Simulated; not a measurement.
# Epitaxial strain in ScAu₂: moduli and critical thickness

All numbers below come from DFT PBEsol, scalar-relativistic, plane waves, PAW. Run with 420 eV cutoff, 10×10×4 k-mesh, Gaussian smearing of 0.10 eV, no spin polarisation.

Starting point, cell and atoms relaxed:

```xyz
6
Lattice="3.5111 0.0000 0.0000 0.0000 3.5111 0.0000 0.0000 0.0000 8.6820" Properties=species:S:1:pos:R:3 pbc="T T T"
Sc    0.0000    0.0000    0.0000
Sc    1.7556    1.7556    4.3410
Au    1.7556    1.7556    1.4212
Au    0.0000    0.0000    2.9198
Au    0.0000    0.0000    5.7621
Au    1.7556    1.7556    7.2608
```

The a-b plane is strained alike in both directions, as on a substrate, while c and the atoms relax within the symmetry that the strain leaves. Stress is positive in compression; energies are free energies at the smearing used, per atom. In a metal the modulus and the response of c depend on the k mesh and the smearing, and in simple metals such as Al they can be off by tens of per cent.

Spin–orbit coupling is left out, which can shift energies with elements as heavy as these.

| strain (%) | c (Å) | σ in plane (GPa) | ΔE (meV/atom) |
| --- | --- | --- | --- |
| -3.0 | 8.9300 | 6.62 | 22.09 |
| -2.0 | 8.8375 | 4.37 | 9.86 |
| -1.0 | 8.7520 | 2.21 | 2.52 |
| +0.0 | 8.6820 | 0.01 | 0.00 |
| +1.0 | 8.6143 | -2.06 | 2.24 |
| +2.0 | 8.5579 | -4.10 | 9.14 |
| +3.0 | 8.5078 | -6.03 | 20.52 |

Task: Get the biaxial modulus twice, from the stresses and from the energies of the innermost pair.

Result: From stress: M = −Δσ/Δε = (2.21 − (-2.06)) / 0.020 = 214 GPa. Two in-plane directions each store σε/2, so the energy density is Mε²: M = (mean ΔE)/(V ε²) = 2.38 meV / (17.839 Å³ × 0.010²) × 0.16022 GPa Å³/meV = 214 GPa. The two agree.

Task: How well does Mε², with M from the stresses, predict the outermost points?

Result: 21.4 meV predicted against 22.1 computed at -3.0 %; 21.4 meV predicted against 20.5 computed at +3.0 %. The departures hold terms beyond second order and the noise of the energies.

Task: How does c respond, and up to what thickness can a film with 1 % or 2 % misfit stay coherent on a thick substrate?

Result: c answers with ε_c = −0.79 ε. In an isotropic solid that ratio is 2ν/(1 − ν), so ν = r/(2 + r) = 0.28. A film of thickness h stores Mε²h per area, 21.4 mJ/m² per nm at 1 %. The Matthews–Blakeslee balance for pure edge misfit dislocations, h = b/(8πf(1 + ν)) × (ln(h/b) + 1), with b taken as the in-plane vector a = 3.51 Å, solved by iteration, gives 3.6 nm at f = 1 % and 1.2 nm at 2 %. This is an isotropic estimate in which the moduli cancel; the real Burgers vector, glide system, anisotropy and slow kinetics can shift it by a factor of a few, mostly upward.

Wall times with 6 atoms in the input, where recorded: PBEsol single point, 19 s; PBEsol cell relaxation (6 runs), 92 s to 1.9 min each. They ran on one thread (processor not recorded). This isn't a like-for-like benchmark. The program was a development build.
